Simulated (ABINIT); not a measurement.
The system is GaBi.

```
CELL_PARAMETERS angstrom
0.00000 3.18266 3.18266
3.18266 0.00000 3.18266
3.18266 3.18266 0.00000
ATOMIC_POSITIONS crystal
Bi 0.00000 0.00000 0.00000
Ga 0.75000 0.75000 0.75000
```

The cell comes from a database or a generator and needn't be the stable form of this composition.

* Program: ABINIT 10.8.3 (patched build)
* Task: single point
* Functional: PBE
* Potentials or basis: JTH PAW PBE v2.0
* Cutoff: 599 eV
* k mesh: 7 × 7 × 7
* Occupations: fermi-dirac, width 0.05 eV
* Spin: no spin polarisation

On this cell: pressure 1.7 GPa; largest force zero by symmetry; band gap on the k mesh none (metal or under the smearing width).

The same run follows on a disturbed copy (atoms moved at random, drawn with an rms of 0.05 Å):

```
Bi Ga
1.0
     0.00000    3.18266    3.18266
     3.18266    0.00000    3.18266
     3.18266    3.18266    0.00000
Bi Ga
1 1
Direct
  0.99197 0.99903 0.00890
  0.74669 0.74377 0.76254
```

Q: What changes?

A: The energy (extrapolated to zero smearing) moves by +0.9 meV/atom; pressure 1.7 GPa; largest force 0.144 eV/Å; band gap on the k mesh none (metal or under the smearing width).

Forces in eV/Å, atoms in the order of the input:
```
Bi  -0.028  0.141 -0.012
Ga   0.028 -0.141  0.012
```

Stress tensor (GPa, compression positive):
```
 1.70 -0.04  0.48
-0.04  1.71 -0.09
 0.48 -0.09  1.70
```

Caveats: spin-orbit coupling is left out, which moves the levels of the heavy elements.

Of two timed runs behind this (PBE single point; inputs of 2 atoms), the shorter took 40 s of wall time and the longer 5.6 min, on one thread of Intel Xeon Platinum 8259CL (Skylake/Cascade Lake). Launch command: `abinit run.abi > log 2>&1`. The hosts were shared, so the times are rough.
